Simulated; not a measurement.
# CaH8Cl2O4: field gradients at two levels of theory

Cell: a computed structure from the Materials Project (it need not be an observed phase).

Space group P2_1/c (No. 14); a = 6.0895, b = 7.7941, c = 8.9387 Å, β = 109.93°.

| site | Wyckoff | site symmetry | x | y | z |
| --- | --- | --- | --- | --- | --- |
| Ca | 2a | -1 | 0.0000 | 0.5000 | 0.5000 |
| H3 | 4e | 1 | 0.1097 | 0.4399 | 0.1946 |
| H7 | 4e | 1 | 0.9038 | 0.5716 | 0.1479 |
| H11 | 4e | 1 | 0.5811 | 0.2716 | 0.4695 |
| H15 | 4e | 1 | 0.4177 | 0.7984 | 0.2030 |
| Cl | 4e | 1 | 0.7017 | 0.7840 | 0.4340 |
| O23 | 4e | 1 | 0.0068 | 0.5048 | 0.2387 |
| O27 | 4e | 1 | 0.6820 | 0.3088 | 0.4097 |

One atom of each set is listed.

First run. All values are calculated (DFT, PBE, plane waves and PAW, scalar-relativistic, 420 eV cutoff, Γ-centred 4×3×3 k-points, Fermi–Dirac smearing 0.02 eV), not measured.

| site | V_zz (10²¹ V/m²) | η |
| --- | --- | --- |
| Ca | 2.85 | 0.35 |
| H3 | 3.56 | 0.14 |
| H7 | 3.48 | 0.14 |
| H11 | 3.57 | 0.13 |
| H15 | 3.54 | 0.13 |
| Cl | -1.62 | 0.22 |
| O23 | -14.72 | 0.72 |
| O27 | -14.58 | 0.73 |

Second run. The same atoms and settings, except that the functional is r2SCAN and the cutoff is 500 eV.

Task: What does the second run give?

Result: 

```json
{"site": "Ca", "V_zz": "2.87", "η": "0.34", "change of V_zz": "+0.02"}
{"site": "H3", "V_zz": "3.47", "η": "0.14", "change of V_zz": "-0.09"}
{"site": "H7", "V_zz": "3.39", "η": "0.15", "change of V_zz": "-0.09"}
{"site": "H11", "V_zz": "3.48", "η": "0.14", "change of V_zz": "-0.09"}
{"site": "H15", "V_zz": "3.45", "η": "0.14", "change of V_zz": "-0.09"}
{"site": "Cl", "V_zz": "-1.37", "η": "0.24", "change of V_zz": "+0.25"}
{"site": "O23", "V_zz": "-14.95", "η": "0.73", "change of V_zz": "-0.23"}
{"site": "O27", "V_zz": "-14.86", "η": "0.74", "change of V_zz": "-0.28"}
```

The largest change of V_zz is on O27, from -14.58 to -14.86. In per cent, |V_zz| changes by +1 on Ca, -3 on H, -15 on Cl, +2 on O (all sites that start above 0.5).

The lattice is static: at room temperature water may turn and average the couplings of its hydrogen.
For the second run: The largest force is 0.6 eV/Å, so the atoms aren't at the calculated equilibrium and relaxing them would move these values.

Timing: of two timed runs behind this (inputs of 30 atoms), the shorter took 47 s of wall time and the longer 1.8 min, on one thread of Arm Neoverse V1. Launch command: `dft run input.yaml --threads 1 --pin off --max-ram 2560MiB --backend cpu --events-out ev --progress --plain --runs-dir out`. The hosts were shared, so the times are rough. The program was a development build.
